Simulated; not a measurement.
MgZn15S16: frames of a relaxation, Mg_Zn, charge +0, atoms relaxed at the host's cell

Level of theory: PBE, no spin polarisation, scalar-relativistic; plane waves to 420 eV (PAW set soft_2), k-mesh 2×2×2 shifted by half a step.

Positions in Å and forces in eV/Å; free energies count from the last frame.

```
32
Lattice="5.442 5.442 -5.442 -5.442 -5.442 -5.442 -5.442 5.442 5.442" Properties=species:S:1:pos:R:3:forces:R:3 pbc="T T T" step=1 dE=0.106eV
Mg   -2.721    0.000   -2.721    0.000    0.000    0.000
Zn    0.000    2.721   -2.721    0.009    0.009    0.018
Zn    2.721    5.442   -2.721    0.000    0.000    0.000
Zn   -2.721    5.442   -2.721    0.000    0.000    0.000
Zn   -5.442    0.000    0.000   -0.009   -0.018    0.009
Zn   -2.721    2.721    0.000    0.018    0.009    0.009
Zn    0.000    5.442    0.000   -0.009    0.018   -0.009
Zn   -2.721    2.721   -5.442   -0.018    0.009   -0.009
Zn    0.000    2.721   -8.164   -0.009   -0.009    0.018
Zn    0.000    0.000   -5.442    0.009   -0.018   -0.009
Zn    2.721    2.721   -5.442   -0.018   -0.009    0.009
Zn   -5.442    2.721    2.721    0.009   -0.009   -0.018
Zn   -8.164    0.000   -2.721    0.000    0.000    0.000
Zn   -5.442    2.721   -2.721   -0.009    0.009   -0.018
Zn    0.000    0.000    0.000    0.009    0.018    0.009
Zn   -2.721   -2.721   -5.442    0.018   -0.009   -0.009
S    -1.361   -1.361   -4.082    0.414   -0.414   -0.414
S     1.361    1.361   -4.082    0.006   -0.005    0.005
S     4.082    4.082   -4.082   -0.005    0.005    0.006
S    -1.361    4.082   -4.082   -0.005    0.006    0.005
S    -4.082   -1.361   -1.361   -0.414   -0.414    0.414
S    -1.361    1.361   -1.361    0.414    0.414    0.414
S     1.361    4.082   -1.361    0.005    0.005   -0.006
S    -1.361    1.361   -6.803   -0.005   -0.005   -0.006
S    -4.082   -4.082   -4.082    0.005   -0.006    0.005
S    -4.082    4.082   -1.361    0.005    0.006   -0.005
S    -1.361    6.803   -1.361   -0.005   -0.006   -0.005
S    -4.082    1.361    1.361    0.005   -0.005    0.006
S    -1.361    4.082    1.361   -0.006    0.005    0.005
S    -4.082    1.361   -4.082   -0.414    0.414   -0.414
S    -4.082    4.082    4.082    0.006    0.005   -0.005
S    -6.803    1.361   -1.361   -0.006   -0.005   -0.005
```

```
32
Lattice="5.442 5.442 -5.442 -5.442 -5.442 -5.442 -5.442 5.442 5.442" Properties=species:S:1:pos:R:3:forces:R:3 pbc="T T T" step=2 dE=0.012eV
Mg   -2.721    0.000   -2.721    0.000    0.000    0.000
Zn    0.010    2.731   -2.720    0.000    0.000    0.014
Zn    2.721    5.442   -2.721    0.000    0.000    0.000
Zn   -2.721    5.442   -2.721    0.000    0.000    0.000
Zn   -5.452   -0.001    0.010    0.000   -0.014    0.000
Zn   -2.720    2.731    0.010    0.014    0.000    0.000
Zn   -0.010    5.444   -0.010    0.000    0.014    0.000
Zn   -2.723    2.731   -5.452   -0.014    0.000    0.000
Zn   -0.010    2.711   -8.162    0.000    0.000    0.014
Zn    0.010   -0.001   -5.452    0.000   -0.014    0.000
Zn    2.720    2.711   -5.433   -0.014    0.000    0.000
Zn   -5.433    2.711    2.720    0.000    0.000   -0.014
Zn   -8.164    0.000   -2.721    0.000    0.000    0.000
Zn   -5.452    2.731   -2.723    0.000    0.000   -0.014
Zn    0.010    0.001    0.010    0.000    0.014    0.000
Zn   -2.720   -2.731   -5.452    0.014    0.000    0.000
S    -1.332   -1.389   -4.111    0.132   -0.132   -0.132
S     1.358    1.356   -4.077    0.013   -0.006    0.006
S     4.077    4.086   -4.085   -0.006    0.006    0.013
S    -1.365    4.079   -4.077   -0.006    0.013    0.006
S    -4.111   -1.389   -1.332   -0.132   -0.132    0.132
S    -1.332    1.389   -1.332    0.132    0.132    0.132
S     1.365    4.086   -1.358    0.006    0.006   -0.013
S    -1.365    1.356   -6.800   -0.006   -0.006   -0.013
S    -4.077   -4.079   -4.077    0.006   -0.013    0.006
S    -4.077    4.079   -1.365    0.006    0.013   -0.006
S    -1.365    6.806   -1.365   -0.006   -0.013   -0.006
S    -4.077    1.356    1.358    0.006   -0.006    0.013
S    -1.358    4.086    1.365   -0.013    0.006    0.006
S    -4.111    1.389   -4.111   -0.132    0.132   -0.132
S    -4.085    4.086    4.077    0.013    0.006   -0.006
S    -6.800    1.356   -1.365   -0.013   -0.006   -0.006
```

```
32
Lattice="5.442 5.442 -5.442 -5.442 -5.442 -5.442 -5.442 5.442 5.442" Properties=species:S:1:pos:R:3:forces:R:3 pbc="T T T" step=4 dE=0.000eV
Mg   -2.721    0.000   -2.721    0.000    0.000    0.000
Zn    0.015    2.736   -2.718    0.001    0.001   -0.002
Zn    2.721    5.442   -2.721    0.000    0.000    0.000
Zn   -2.721    5.442   -2.721    0.000    0.000    0.000
Zn   -5.457   -0.003    0.015   -0.001    0.002    0.001
Zn   -2.718    2.736    0.015   -0.002    0.001    0.001
Zn   -0.015    5.446   -0.015   -0.001   -0.002   -0.001
Zn   -2.725    2.736   -5.457    0.002    0.001   -0.001
Zn   -0.015    2.706   -8.160   -0.001   -0.001   -0.002
Zn    0.015   -0.003   -5.457    0.001    0.002   -0.001
Zn    2.718    2.706   -5.427    0.002   -0.001    0.001
Zn   -5.427    2.706    2.718    0.001   -0.001    0.002
Zn   -8.164    0.000   -2.721    0.000    0.000    0.000
Zn   -5.457    2.736   -2.725   -0.001    0.001    0.002
Zn    0.015    0.003    0.015    0.001   -0.002    0.001
Zn   -2.718   -2.736   -5.457   -0.002   -0.001   -0.001
S    -1.314   -1.407   -4.128   -0.022    0.022    0.022
S     1.357    1.353   -4.074   -0.004    0.003   -0.003
S     4.074    4.090   -4.085    0.003   -0.003   -0.004
S    -1.369    4.078   -4.074    0.003   -0.004   -0.003
S    -4.128   -1.407   -1.314    0.022    0.022   -0.022
S    -1.314    1.407   -1.314   -0.022   -0.022   -0.022
S     1.369    4.090   -1.357   -0.003   -0.003    0.004
S    -1.369    1.353   -6.799    0.003    0.003    0.004
S    -4.074   -4.078   -4.074   -0.003    0.004   -0.003
S    -4.074    4.078   -1.369   -0.003   -0.004    0.003
S    -1.369    6.807   -1.369    0.003    0.004    0.003
S    -4.074    1.353    1.357   -0.003    0.003   -0.004
S    -1.357    4.090    1.369    0.004   -0.003   -0.003
S    -4.128    1.407   -4.128    0.022   -0.022    0.022
S    -4.085    4.090    4.074   -0.004   -0.003    0.003
S    -6.799    1.353   -1.369    0.004    0.003    0.003
```

Timing: 4 timed runs behind this (inputs of 2 to 32 atoms) took 0.63 to 17 s of wall time each, on 8 threads of Arm Neoverse V2. Of these: PBE cell relaxation (2 atoms), 1.2 s; PBE single point (32 atoms), 5.4 s; PBE relaxation (32 atoms), 17 s. Launch command: `dft run input.yaml --threads 8 --pin off --max-ram 16384MiB --backend cpu --events-out ev --progress --plain --runs-dir out`. Each time covers all that its run computed. The machines were shared, so the times are rough. The program was a development build.
